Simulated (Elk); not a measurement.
A run of Elk 11.2.3 (patched build):

Contents of elk.in:

```
tasks
  0
  10

xctype
  20

rgkmax
  10.0

gmaxvr
  20.0

lmaxapw
  10

lmaxo
  8

nrmtscf
  1.5

nxlo
  2

lorbcnd
  .true.

nempty
  8

epspot
  1e-06

epsengy
  1e-05

maxscl
  120

stype
  3

swidth
  0.001837466

chgexs
  0

tforce
  .true.

wplot
  200 100 1
  -0.6 0.5

sppath
  './'

avec
  0.00000000000 5.51138624247 5.51138624247
  5.51138624247 0.00000000000 5.51138624247
  5.51138624247 5.51138624247 0.00000000000

atoms
  2
  'Cd.in'
  1
  0.0000000000 0.0000000000 0.0000000000   0.000 0.000 0.000
  'S.in'
  1
  0.7500000000 0.7500000000 0.7500000000   0.000 0.000 0.000

ngridk
  5 5 5
```

File Cd.in:

```
 'Cd'                                       : spsymb
 'cadmium'                                  : spname
  -48.0000                                  : spzn
   204912.7176                              : spmass
  0.288675E-06    2.4200    41.8471    600    : rminsp, rmt, rmaxsp, nrmt
  15                                        : nstsp
   1   0   1   2.00000  T                   : nsp, lsp, ksp, occsp, spcore
   2   0   1   2.00000  T
   2   1   1   2.00000  T
   2   1   2   4.00000  T
   3   0   1   2.00000  T
   3   1   1   2.00000  T
   3   1   2   4.00000  T
   3   2   2   4.00000  T
   3   2   3   6.00000  T
   4   0   1   2.00000  T
   4   1   1   2.00000  F
   4   1   2   4.00000  F
   4   2   2   4.00000  F
   4   2   3   6.00000  F
   5   0   1   2.00000  F
   1                                        : apword
    0.1500   0  F                           : apwe0, apwdm, apwve
   0                                        : nlx
   5                                        : nlorb
   0   2                                    : lorbl, lorbord
    0.1500   0  F                           : lorbe0, lorbdm, lorbve
    0.1500   1  F
   1   2                                    : lorbl, lorbord
    0.1500   0  F                           : lorbe0, lorbdm, lorbve
    0.1500   1  F
   2   2                                    : lorbl, lorbord
    0.1500   0  F                           : lorbe0, lorbdm, lorbve
    0.1500   1  F
   1   2                                    : lorbl, lorbord
    0.1500   0  F                           : lorbe0, lorbdm, lorbve
   -2.3934   0  T
   2   2                                    : lorbl, lorbord
    0.1500   0  F                           : lorbe0, lorbdm, lorbve
   -0.4270   0  T
```

The input S.in:

```
 'S'                                        : spsymb
 'sulphur'                                  : spname
  -16.0000                                  : spzn
   58450.91931                              : spmass
  0.500000E-06    2.0500    35.5775    400    : rminsp, rmt, rmaxsp, nrmt
   7                                        : nstsp
   1   0   1   2.00000  T                   : nsp, lsp, ksp, occsp, spcore
   2   0   1   2.00000  T
   2   1   1   2.00000  T
   2   1   2   4.00000  T
   3   0   1   2.00000  F
   3   1   1   2.00000  F
   3   1   2   2.00000  F
   1                                        : apword
    0.1500   0  F                           : apwe0, apwdm, apwve
   0                                        : nlx
  4    : nlorb
   0   2                                    : lorbl, lorbord
    0.1500   0  F                           : lorbe0, lorbdm, lorbve
    0.1500   1  F
   1   2                                    : lorbl, lorbord
    0.1500   0  F                           : lorbe0, lorbdm, lorbve
    0.1500   1  F
   0   2                                    : lorbl, lorbord
    0.1500   0  F                           : lorbe0, lorbdm, lorbve
   -0.6346   0  T
   2   2
    0.3000   0  F
    0.3000   1  F
```

Potentials or basis: APW+lo converged.

Run with:

```bash
$ OMP_NUM_THREADS=2 elk
```

Hardware: 2 threads of Arm Neoverse V2, with other jobs on the host.

**Question.** How long does it take, and how much memory?

**Answer.** Wall time 69 s on 2 threads of Arm Neoverse V2, on a shared host, peak memory 0.2 GiB. Counts: scf iterations 18, k points 14, basis 752.
